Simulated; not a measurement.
# Piezoelectric tensor of GaAs at 8 GPa (stress–strain coefficients)

The calculation used DFT PBE, scalar-relativistic, plane waves, PAW. Cutoff 420 eV, 12×12×6 k-points (Γ-centred), fixed occupations. No spin polarisation.

The cell, relaxed at 8 GPa:
```xyz
4
Lattice="3.9099 0.0000 0.0000 -1.9549 3.3860 0.0000 0.0000 0.0000 6.4565" Properties=species:S:1:pos:R:3 pbc="T T T"
Ga    0.0000    2.2574    6.4588
Ga    1.9549    1.1287    3.2305
As    0.0000    2.2574    2.4125
As    1.9549    1.1287    5.6407
```

Other phases may be more stable at this pressure. The bands were filled as in an insulator; under compression the gap may have closed between mesh points.

Q: Give the relaxed-ion proper piezoelectric stress tensor e_iJ (C/m², Voigt columns xx yy zz yz xz xy).

A:
```
x    0.000  0.000  0.000  0.000 -0.012  0.000
y    0.000  0.000  0.000 -0.012  0.000  0.000
z   -0.019 -0.019 -0.107  0.000  0.000  0.000
```
Signs follow the orientation of the cell as given.

Q: With the elastic constants (GPa, Voigt order)
C11 = 159.6, C12 = 71.9, C13 = 52.5, C22 = 159.6, C23 = 52.5, C33 = 189.2, C44 = 34.0, C55 = 34.0, C66 = 43.9 GPa; the others vanish.
find the strain coefficients d = e·C⁻¹ (pC/N).

A:
```
x    0.00  0.00  0.00  0.00 -0.36  0.00
y    0.00  0.00  0.00 -0.36  0.00  0.00
z    0.05  0.05 -0.59  0.00  0.00  0.00
```

This wurtzite form isn't the usual stable structure of the compound at low pressure.

Cost: 1 run of about 8.2 core-minutes, on AMD EPYC 9R45 (Zen 5) (shared hosts).